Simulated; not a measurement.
**Ba₂HN (R-3m), a film clamped to a substrate**

Computed with DFT PBE, scalar-relativistic, plane waves, PAW. Cutoff 420 eV, Γ-centred 9×9×9 k-points, Gaussian smearing of 0.05 eV. No spin polarisation. Energies are free energies at this smearing, counted from the undisturbed cell; pressure is positive in compression.

Zero of the scan (as given, not relaxed at this level; it stands at 0.2 GPa):

```
CELL_PARAMETERS angstrom
2.01300 1.16221 6.83100
-2.01300 1.16221 6.83100
0.00000 -2.32441 6.83100
ATOMIC_POSITIONS crystal
Ba 0.24004 0.24004 0.24004
Ba 0.75996 0.75996 0.75996
H 0.00000 0.00000 0.00000
N 0.50000 0.50000 0.50000
```

The cell (4 atoms, V0 = 95.89 Å³) is strained by p along both x and y and by q along z, fractional coordinates fixed. τp = (1/V0) ∂E/∂p = (σxx + σyy)(1 + p)(1 + q) and τq = (1/V0) ∂E/∂q = σzz(1 + p)², with tension positive.

| p | q | ΔE (meV/atom) | τp (GPa) | τq (GPa) |
| --- | --- | --- | --- | --- |
| 0.000 | 0.000 | 0.00 | -0.15 | -0.41 |
| -0.050 | 0.000 | 43.09 | -11.90 | -3.90 |
| 0.050 | 0.000 | 33.64 | 8.71 | 1.97 |
| 0.000 | -0.050 | 19.13 | -3.57 | -4.71 |
| 0.000 | 0.050 | 12.77 | 2.23 | 3.79 |

**Question.** Get the second derivatives of the energy density.

**Answer.** Central differences give A = ∂τp/∂p = 206 GPa (C11 + C22 + 2 C12), C = ∂τq/∂q = 85 GPa (C33) and the cross term B = ∂τq/∂p = 59 GPa (C13 + C23); ∂τp/∂q = 58 GPa must equal B, and any difference shows higher-order terms. Steps this large leave an error of some per cent of A or C in all of these, which can swamp a small B. The ions are clamped.

**Question.** A film of this crystal grows with z along the normal on a substrate that imposes p. How does its thickness respond, and what does the misfit cost?

**Answer.** Count p and q from the stress-free cell. A free surface needs τq = 0, so q = −(B/C) p = -0.69 p. The energy density left is (A − B²/C) p²/2 = M p², with the biaxial modulus M = 83 GPa; a misfit of 1 % costs 1.24 meV/atom, against 1.54 meV/atom if the thickness were held.

Forces appear on the atoms along this scan, and letting them relax would lower the energy and soften the response.

Timing: 9 of the runs behind this (PBE single point; inputs of 4 atoms) took 7.9 to 14 s of wall time each (median 10 s), on 1 to 2 threads of Arm Neoverse N1 (where recorded). Launch command of the longest: `dft run input.yaml --threads 1 --pin off --max-ram 1228MiB --backend cpu --events-out ev --progress --plain --runs-dir out`. Some hosts were shared, so the times are rough. The program was a development build.
